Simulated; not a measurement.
Density of states of LaOF

```cif
data_structure
_symmetry_space_group_name_H-M 'R-3m:H'
_symmetry_Int_Tables_number 166
_cell_length_a 4.0530
_cell_length_b 4.0530
_cell_length_c 20.2200
_cell_angle_alpha 90.000
_cell_angle_beta 90.000
_cell_angle_gamma 120.000
_cell_volume 287.65
loop_
_atom_site_label
_atom_site_type_symbol
_atom_site_symmetry_multiplicity
_atom_site_Wyckoff_symbol
_atom_site_fract_x
_atom_site_fract_y
_atom_site_fract_z
_atom_site_occupancy
La1 La 6 c 0.00000 0.00000 0.24216 1
O1 O 6 c 0.00000 0.00000 0.12227 1
F1 F 6 c 0.33333 0.66667 0.03665 1
```

The runs use the primitive cell with vectors (2.026, 1.170, 6.740), (-2.026, 1.170, 6.740), (0.000, -2.340, 6.740) Å, to which the k mesh refers.

The structure is trigonal, space group R-3m (No. 166). Conventional cell: a = 4.053 Å, b = 4.053 Å, c = 20.220 Å, α = 90.00°, β = 90.00°, γ = 120.00°. La (site symmetry 3m) has 4 O at 2.42 Å and 4 F at 2.58 to 2.59 Å as nearest neighbours. O (site symmetry 3m) has 4 La at 2.42 Å as nearest neighbours. Around F (site symmetry 3m) lie 4 La at 2.58 to 2.59 Å and 3 F at 2.77 Å and 3 O at 2.91 Å.

The cell is COD entry 7037054, as deposited and not checked against the literature; nothing was relaxed.

Spin–orbit coupling is left out, though it moves levels of the heavy atoms by tenths of an eV or more.

Computed with an electronic-structure code, DFT, PBE, all-electron LAPW, scalar-relativistic.

Settings: a Γ-centred 7×7×7 k mesh, Fermi–Dirac smearing of 0.02 eV, basis error target 1 meV/atom, no spin polarisation.

States per eV and cell, averaged over 0.4 eV, from -4.7 to 4.7 eV, with energies (bin centres) from the valence-band top; empty bins are left out. The partial columns, the largest 3 alone, are projections on Löwdin-orthogonalised atomic shells (those that the program's projection atoms carry: the occupied ones and, for some elements, an empty d or f shell; other empty shells have no column), summed over atoms of an element. Weights on diffuse s and p shells depend on that basis and aren't pure angular character.

| E (eV) | total | F 2p | O 2p | La 5d |
| --- | --- | --- | --- | --- |
| -4.6 | 0.04 | 0.03 | 0.00 | 0.01 |
| -4.2 | 9.55 | 7.81 | 0.31 | 1.04 |
| -3.8 | 5.63 | 4.82 | 0.13 | 0.39 |
| -3.4 | 11.67 | 10.14 | 0.44 | 0.63 |
| -3.0 | 3.11 | 2.85 | 0.05 | 0.13 |
| -1.8 | 1.75 | 0.09 | 1.19 | 0.32 |
| -1.4 | 10.92 | 0.78 | 7.66 | 1.60 |
| -1.0 | 8.34 | 0.56 | 6.28 | 0.78 |
| -0.6 | 6.83 | 0.23 | 5.59 | 0.49 |
| -0.2 | 2.16 | 0.03 | 1.87 | 0.09 |
| 4.2 | 0.88 | 0.01 | 0.06 | 0.41 |
| 4.6 | 4.12 | 0.06 | 0.19 | 1.17 |

(1) Which of the resolved shells contributes most in the top eV of the valence band?

## Answers

(1) O 2p, with 82 % of all states there; La 5d follows with 7 %.

Cost: the run behind this (6 atoms in its input) took 44 s on 2 threads (processor not recorded). The program was a development build.
